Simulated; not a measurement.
# CsH under changes of volume

One of the cells (27.837 Å³/atom); the others are scaled copies at fixed shape and fractional positions:

```xyz
2
Lattice="3.8184 0.0000 0.0000 0.0000 3.8184 0.0000 0.0000 0.0000 3.8184" Properties=species:S:1:pos:R:3 pbc="T T T"
Cs    0.0000    0.0000    0.0000
H     1.9092    1.9092    1.9092
```

The cell comes from a database or a generator and needn't be the stable form of this composition.

| Item | Value |
| --- | --- |
| Program | unnamed code |
| Functional | PBE |
| Potentials or basis | all-electron LAPW, scalar-relativistic |
| Cutoff | 108 eV (chosen from the basis error) |
| Basis error allowed | 0.0005 eV/atom |
| k mesh | 7 × 7 × 7 |
| Occupations | fermi-dirac, width 0.05 eV |
| Spin | no spin polarisation |

| volume (Å³/atom) | energy over the lowest point (meV/atom) | pressure (GPa) | gap on the mesh (eV) |
| --- | --- | --- | --- |
| 26.166 | 9.17 | 1.3 | 3.20 |
| 26.723 | 5.27 | 1.0 | 3.19 |
| 27.280 | 2.52 | 0.6 | 3.13 |
| 27.837 | ? | ? | ? |
| 28.393 | 0.00 | 0.1 | 3.02 |
| 28.950 | 0.04 | -0.1 | 2.97 |
| 29.507 | 0.82 | -0.3 | 2.92 |

Problem. What does the run at 27.837 Å³/atom give?

Solution. Energy over the lowest point 0.80 meV/atom; pressure 0.4 GPa; gap on the mesh 3.07 eV.

Worked out: A Birch-Murnaghan fit of order 3 (a polynomial in V^(-2/3)) to the other rows has its minimum at 28.64 Å³/atom with B0 = V·E''(V) = 11.7 GPa and B' = 4.5. It gives 0.80 meV/atom at 27.837 Å³/atom, against the run's 0.80, and -dE/dV = 0.4 GPa, against 0.4. A parabola through the other rows of the gap, of slope -2.5 eV per unit of ln V there, gives 3.08 eV, against the run's 3.07.

Energies are extrapolated to zero smearing.

Caveats: spin-orbit coupling is left out, which moves the levels of the heavy elements; an odd mesh through Γ misses points on the zone boundary, where band edges often lie.

The runs don't all hold the same shells in valence.

Cost: 7 timed runs behind this (PBE single point; inputs of 2 atoms) needed 2.5 to 3.2 s of wall time each (median 2.7 s), on one thread of Intel Xeon Platinum 8375C (Ice Lake). Launch command: `dft run input.yaml --threads 1 --pin off --max-ram 2560MiB --backend cpu --events-out ev --progress --plain --runs-dir out`. The hosts were shared, so the times are rough. The program was a development build.
